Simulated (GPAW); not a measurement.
# DyN (Fm-3m) in GPAW: reference runs

Aim: a first look at DyN with PBE, on the cell as given.

Everything below comes from runs of GPAW 26.7.0. Logs are shortened: lines on timing, memory, paths and dates and some standing lists are left out, and cuts for length are marked. The log counts tension as positive stress, the text compression.

### 1 The structure

Symmetry: Fm-3m, No. 225, cubic system. Conventional cell: a = 4.905 Å, b = 4.905 Å, c = 4.905 Å, α = 90.00°, β = 90.00°, γ = 90.00°. Dy (site symmetry m-3m) has 6 N at 2.45 Å as nearest neighbours. N (site symmetry m-3m) has 6 Dy at 2.45 Å as nearest neighbours.

### 2 Single point, PBE, collinear spin, ferromagnetic start

run.py

```python
from ase import Atoms
from ase.dft.bandgap import bandgap
from ase.io import write
from ase.units import Bohr, GPa
from gpaw import GPAW, PW
from gpaw.elf import elf_from_dft_calculation

atoms = Atoms(['Dy', 'N'],
              cell=[[0.0, 2.4525, 2.4525],
                    [2.4525, 0.0, 2.4525],
                    [2.4525, 2.4525, 0.0]],
              scaled_positions=[[0.0, 0.0, 0.0],
                                [0.5, 0.5, 0.5]],
              pbc=True)
atoms.set_initial_magnetic_moments([5.0, 0.0])

calc = GPAW(mode=PW(800),
            xc='PBE',
            kpts={'size': (9, 9, 9), 'gamma': True},
            occupations={'name': 'fermi-dirac', 'width': 0.05},
            nbands=26,
            convergence={'density': 1e-05, 'energy': 1e-05},
            maxiter=150,
            txt='gpaw.txt')
atoms.calc = calc
energy = atoms.get_potential_energy()
forces = atoms.get_forces()
stress = atoms.get_stress()
calc.write('gs.gpw')
write('result.traj', atoms)
print(f'Energy: {energy:.6f} eV')
print('Forces (eV/A):')
print(forces.round(4))
print('Stress (GPa):', (stress / GPa).round(3))
print('Moments:', calc.get_magnetic_moments().round(3))
print('Fermi level:', round(calc.get_fermi_level(), 4), 'eV')
print(f'Gap: {bandgap(calc)[0]:.4f} eV, direct: {bandgap(calc, direct=True)[0]:.4f} eV')

# fields on the real-space grid
write('density.cube', atoms, data=calc.get_pseudo_density() * Bohr**3)
write('potential.cube', atoms, data=calc.get_electrostatic_potential())
write('spin.cube', atoms, data=(calc.get_pseudo_density(spin=0) - calc.get_pseudo_density(spin=1)) * Bohr**3)
write('elf.cube', atoms, data=elf_from_dft_calculation(calc).data)
```

Potentials or basis: GPAW PAW data sets (gpaw-data 1.2.1), pw.

The run is started by

```
OMP_NUM_THREADS=1 python run.py
```

gpaw.txt:

```text
__  _  _
 | _ |_)|_||  |
 |__||  | ||/\| - 26.7.0

Input parameters:
  mode=PW(ecut=800.0),
  convergence={'density': 1e-05, 'energy': 1e-05},
  kpts=MonkhorstPack(size=(9, 9, 9), gamma=True),
  maxiter=150,
  nbands=26,
  occupations=Occupations(name='fermi-dirac', width=0.05),
  xc=XC(name='PBE')

Diagonalizing LCAO Hamiltonian
Converting LCAO to pw mode

               N

       Dy

Atoms  # Å, Bohr magnetons
|   | symbol |        x |        y |        z |    initial magnetic moments |
|---|--------|----------|----------|----------|-----------------------------|
| 0 |     Dy | 0.000000 | 0.000000 | 0.000000 | ( 0.0000,  0.0000,  5.0000) |
| 1 |      N | 2.452500 | 2.452500 | 2.452500 | ( 0.0000,  0.0000,  0.0000) |

Unit cell  # Å
| periodic |        x |        y |        z |  lengths |    angles |
|----------|----------|----------|----------|----------|-----------|
|      yes | 0.000000 | 2.452500 | 2.452500 | 3.468359 | 60.000000 |
|      yes | 2.452500 | 0.000000 | 2.452500 | 3.468359 | 60.000000 |
|      yes | 2.452500 | 2.452500 | 0.000000 | 3.468359 | 60.000000 |

Number of symmetries: 48
Symmetry operations  # r_c * U_cc + t_c -> r_c
|    | kind |            matrix            |
|----|------|------------------------------|
|  0 |  σ   |  1, 0, 0,  1, 0,-1,  1,-1, 0 |
|  1 |  C2  |  1, 0, 0,  1,-1, 0,  1, 0,-1 |
|  2 |  E   |  1, 0, 0,  0, 1, 0,  0, 0, 1 |
|  3 |  σ   |  1, 0, 0,  0, 0, 1,  0, 1, 0 |
|  4 |  C4  |  1, 0,-1,  1, 0, 0,  1,-1, 0 |
|  5 |  S6  |  1, 0,-1,  1,-1, 0,  1, 0, 0 |
|  6 |  σ   |  1, 0,-1,  0, 1,-1,  0, 0,-1 |
|  7 |  C3  |  1, 0,-1,  0, 0,-1,  0, 1,-1 |
|  8 |  S6  |  1,-1, 0,  1, 0, 0,  1, 0,-1 |
|  9 |  C4  |  1,-1, 0,  1, 0,-1,  1, 0, 0 |
| 10 |  C3  |  1,-1, 0,  0,-1, 1,  0,-1, 0 |
| 11 |  σ   |  1,-1, 0,  0,-1, 0,  0,-1, 1 |
| 12 |  σ   |  0, 1, 0,  1, 0, 0,  0, 0, 1 |
| 13 |  C4  |  0, 1, 0,  0, 1,-1, -1, 1, 0 |
| 14 |  C3  |  0, 1, 0,  0, 0, 1,  1, 0, 0 |
| 15 |  S6  |  0, 1, 0, -1, 1, 0,  0, 1,-1 |
| 16 |  C2  |  0, 1,-1,  1, 0,-1,  0, 0,-1 |
| 17 |  σ   |  0, 1,-1,  0, 1, 0, -1, 1, 0 |
| 18 |  S4  |  0, 1,-1,  0, 0,-1,  1, 0,-1 |
| 19 |  C4  |  0, 1,-1, -1, 1, 0,  0, 1, 0 |
| 20 |  C3  |  0, 0, 1,  1, 0, 0,  0, 1, 0 |
| 21 |  σ   |  0, 0, 1,  0, 1, 0,  1, 0, 0 |
| 22 |  S6  |  0, 0, 1,  0,-1, 1, -1, 0, 1 |
| 23 |  C4  |  0, 0, 1, -1, 0, 1,  0,-1, 1 |
| 24 |  S4  |  0, 0,-1,  1, 0,-1,  0, 1,-1 |
| 25 |  C3  |  0, 0,-1,  0, 1,-1,  1, 0,-1 |
| 26 |  C2  |  0, 0,-1,  0,-1, 0, -1, 0, 0 |
| 27 |  S6  |  0, 0,-1, -1, 0, 0,  0,-1, 0 |
| 28 |  S4  |  0,-1, 1,  1,-1, 0,  0,-1, 0 |
| 29 |  C4  |  0,-1, 1,  0, 0, 1, -1, 0, 1 |
| 30 |  C2  |  0,-1, 1,  0,-1, 0,  1,-1, 0 |
| 31 |  σ   |  0,-1, 1, -1, 0, 1,  0, 0, 1 |
| 32 |  C3  |  0,-1, 0,  1,-1, 0,  0,-1, 1 |
| 33 |  S6  |  0,-1, 0,  0, 0,-1, -1, 0, 0 |
| 34 |  S4  |  0,-1, 0,  0,-1, 1,  1,-1, 0 |
| 35 |  C2  |  0,-1, 0, -1, 0, 0,  0, 0,-1 |
| 36 |  C2  | -1, 1, 0,  0, 1, 0,  0, 1,-1 |
| 37 |  S6  | -1, 1, 0,  0, 1,-1,  0, 1, 0 |
| 38 |  S4  | -1, 1, 0, -1, 0, 1, -1, 0, 0 |
| 39 |  C3  | -1, 1, 0, -1, 0, 0, -1, 0, 1 |
| 40 |  S6  | -1, 0, 1,  0, 0, 1,  0,-1, 1 |
| 41 |  C2  | -1, 0, 1,  0,-1, 1,  0, 0, 1 |
| 42 |  C3  | -1, 0, 1, -1, 1, 0, -1, 0, 0 |
| 43 |  S4  | -1, 0, 1, -1, 0, 0, -1, 1, 0 |
| 44 |  C2  | -1, 0, 0,  0, 0,-1,  0,-1, 0 |
| 45 |  i   | -1, 0, 0,  0,-1, 0,  0, 0,-1 |
| 46 |  σ   | -1, 0, 0, -1, 1, 0, -1, 0, 1 |
| 47 |  C2  | -1, 0, 0, -1, 0, 1, -1, 1, 0 |

BZ-sampling:
  Number of BZ points: 729
  Number of IBZ points: 35

  Monkhorst-Pack size: [9, 9, 9]
  Monkhorst-Pack shift: [0, 0, 0]

K-points  # in reciprocal-cell coordinates
|     |                                coordinates |     weight |
|-----|--------------------------------------------|------------|
|   0 | (  0.00000000,   0.00000000,   0.00000000) | 0.00137174 |
|   1 | (  0.11111111,   0.11111111,   0.00000000) | 0.00823045 |
|   2 | (  0.11111111,   0.11111111,   0.11111111) | 0.01097394 |
|   3 | (  0.22222222,   0.11111111,   0.11111111) | 0.01646091 |
|   4 | (  0.22222222,   0.22222222,   0.00000000) | 0.00823045 |
|   5 | (  0.22222222,   0.22222222,   0.11111111) | 0.03292181 |
|   6 | (  0.22222222,   0.22222222,   0.22222222) | 0.01097394 |
|   7 | (  0.33333333,   0.22222222,   0.11111111) | 0.03292181 |
|   8 | (  0.33333333,   0.22222222,   0.22222222) | 0.03292181 |
|   9 | (  0.33333333,   0.33333333,  -0.33333333) | 0.01646091 |
| ... |                                            |            |
|  34 | (  0.44444444,   0.44444444,   0.44444444) | 0.01097394 |

Plane wave coefficients: 1536
Cutoff: 800.0 eV

Spin-components: 2 (collinear spins)
Bands:           26
Projectors:      13
Spin-degeneracy: 1
Datatype:        complex128

Density:
  Valence electrons: 25.0
  Components: 2
  Grid points: [24 24 24]
  Charge: 0.0  # |e|

Potential:
  Grid points: [24 24 24]

species:
  Dy:
    name:    Dysprosium
    Z:       66.0
    valence: 20
    core:    46
    charge:  0.0  # [|e|]
    compensation charges:
      type: gauss
      rc: 0.35  # [Å]
      lmax: 2
    cutoffs:
      filter: 1.16  # [Å]
      core: 1.78  # [Å]
    projectors
    | kind |    occ | energy [eV] | rcut [Å] |
    |------|--------|-------------|----------|
    |   5s |  2.000 |     -48.920 |    1.164 |
    |   6s |  2.000 |      -3.747 |    1.164 |
    |   5p |  6.000 |     -25.351 |    1.164 |
    |   6p |  0.000 |      -1.160 |    1.164 |
    |   5d |  0.000 |      -1.171 |    1.164 |
    |   4f | 10.000 |      -3.103 |    1.164 |
    |    d |        |      26.040 |    1.164 |
    |    f |        |      24.108 |    1.164 |

    Using partial waves for Dy as LCAO basis

  N:
    name:    Nitrogen
    Z:       7.0
    valence: 5
    core:    2
    charge:  0.0  # [|e|]
    compensation charges:
      type: gauss
      rc: 0.18  # [Å]
      lmax: 2
    cutoffs:
      filter: 1.11  # [Å]
      core: 0.96  # [Å]
    projectors
    | kind |    occ | energy [eV] | rcut [Å] |
    |------|--------|-------------|----------|
    |   2s |  2.000 |     -18.583 |    0.603 |
    |   2p |  3.000 |      -7.089 |    0.529 |
    |    s |        |       8.629 |    0.603 |
    |    p |        |      20.123 |    0.529 |
    |    d |        |       0.000 |    0.577 |

    Using partial waves for N as LCAO basis

Reference energy: -332296.175859  # eV

eigensolver:
  PPCG
  Converge bands: occupied
  niter=2

density mixing:
  MSR1-Mixer
  Pratt-step length: 0.05
  Maximum mixing coefficient: 0.75
  Old densities: 10
  SVD Regularization: 0.005
  Good broyden scale: 1.0
  Trust region scale: 1.0
  Backstep threshold: 4.0
  History deletion threshold: 6.0
  Fourier metric: weight=20.0, sigma=0.015

occupation numbers:
  Fermi-Dirac:
    width: 0.0500  # eV

poisson solver:
  ecut: 6400.0  # eV

xc functional:
  name: PBE with 2 nearest neighbor stencil

convergence criteria:
- Maximum integral of absolute [dens]ity change: 1e-05 electrons / valence electron
- Maximum [total energy] change in last 3 cyles: 1e-05 eV / valence electron
- Maximum integral of absolute [eigenst]ate change: 4e-08 eV^2 / valence electron
maximum number of iterations: 150

SCF iterations
|iter     | |      energy | eigst |  dens |  magmom |
|---------|-|-------------|-------|-------|---------|
|iter:   1| |  -17.884809 | -0.29 |       |  +4.8320|
|iter:   2| |  -17.562736 | -2.58 | -0.90 |  +4.8404|
|iter:   3| |  -17.011450 | -1.42 | -0.95 |  +4.9279|
|iter:   4| |  -17.180764 | -1.66 | -1.22 |  +4.9909|
|iter:   5| |  -16.870606 | -2.01 | -1.14 |  +4.9445|
|iter:   6| |  -16.855280 | -2.75 | -1.49 |  +4.9648|
|iter:   7| |  -16.860600 | -3.44 | -2.06 |  +5.0039|
|iter:   8| |  -16.860655 | -4.44 | -2.33 |  +5.0200|
|iter:   9| |  -16.861443 | -5.29 | -2.95 |  +5.0200|
|iter:  10| |  -16.861886 | -5.75 | -3.09 |  +5.0164|
|iter:  11| |  -16.862160 | -6.02 | -3.49 |  +5.0147|
|iter:  12| |  -16.862176 | -8.13c| -3.95 |  +5.0155|
|iter:  13| |  -16.862168c| -8.24c| -4.24 |  +5.0161|
|iter:  14| |  -16.862173c| -8.18c| -5.13c|  +5.0161|

Converged in 14 steps
Energy contributions relative to reference atoms: (reference = -332296.175859)

Energy contributions:
  Kinetic:         -75.238334
  Coulomb:          65.426310
  Zero:              1.872925
  External:          0.000000
  Xc:               -8.865615
  Entropy:          -0.114916
  Spinorbit:         0.000000
  ----------------------------
  Free energy:     -16.919631
  Extrapolated:    -16.862173

dipole moment: (-26.174098, -26.174098, -26.174098)  # |e|*Ang

Total magnetic moment: (0.000000, 0.000000, 5.016102)

Local magnetic moments
|        x |        y |        z |
|----------|----------|----------|
| 0.000000 | 0.000000 | 4.865767 |  # Dy   0
| 0.000000 | 0.000000 | 0.037235 |  # N    1

Fermi level: 10.617
Eigenvalues  # (at kpt = [0.000, 0.000, 0.000])
| band index |      eig [eV] | occ [0-1] |      eig [eV] | occ [0-1] |
|------------|---------------|-----------|---------------|-----------|
|          0 |       -36.010 |     1.000 |       -33.877 |     1.000 |
|        ... |               |           |               |           |
|          4 |        -3.018 |     1.000 |        -2.821 |     1.000 |
|          5 |         6.411 |     1.000 |         9.230 |     1.000 |
|          6 |         6.411 |     1.000 |         9.230 |     1.000 |
|          7 |         6.411 |     1.000 |         9.230 |     1.000 |
|          8 |         7.009 |     1.000 |        10.385 |     0.990 |
|          9 |         7.009 |     1.000 |        10.773 |     0.042 |
[... 8 lines left out ...]
|         18 |        13.887 |     0.000 |        14.120 |     0.000 |
|         19 |        15.481 |     0.000 |        16.142 |     0.000 |
|        ... |               |           |               |           |
|         25 |        35.348 |     0.000 |        35.640 |     0.000 |

No gap
No difference between direct/indirect transitions

Forces  # eV/Ang
|       x |        y |        z |
|---------|----------|----------|
| 0.00000 | -0.00000 |  0.00000 |  # Dy   0
| 0.00000 |  0.00000 | -0.00000 |  # N    1

Stress tensor  # eV/Ang^3
|        x |         y |         z |
|----------|-----------|-----------|
| 0.014566 |  0.000000 |  0.000000 |
| 0.000000 |  0.014566 | -0.000000 |
| 0.000000 | -0.000000 |  0.014566 |

# Writing to gs.gpw (mode='')
```

Wall time 91 s (1 thread of Intel Xeon Platinum 8375C at 2.90GHz (Ice Lake), shared host); peak memory 0.23 GiB.

What came out:

- Free energy: -16.9196 eV
- Pressure: -2.3 GPa
- Band gap on the k mesh: none (metal or under the smearing width)
- Net moment: 5.02 μB per cell
- Site moments: Dy +4.87; N +0.04 μB

Levels at points of the mesh, in eV from the Fermi level:
Spin up:
| k point | band 13 | band 14 | band 15 | band 16 | band 17 | band 18 |
| --- | --- | --- | --- | --- | --- | --- |
| (0.00, 0.00, 0.00) | -0.21 | -0.21 | -0.21 | 2.81 | 2.81 | 2.81 |
Spin down:
| k point | band 7 | band 8 | band 9 | band 10 | band 11 | band 12 | band 13 | band 14 |
| --- | --- | --- | --- | --- | --- | --- | --- | --- |
| (0.00, 0.00, 0.00) | -1.39 | -1.39 | -0.23 | 0.16 | 0.16 | 0.16 | 1.23 | 1.23 |

Caveat: one-centre terms of the f shell are cut off; the magnetic or orbital state may not be the lowest; spin-orbit coupling is left out, which moves the levels of the heavy elements; without U or exact exchange the f levels are misplaced, which can close gaps and shift moments and volumes.
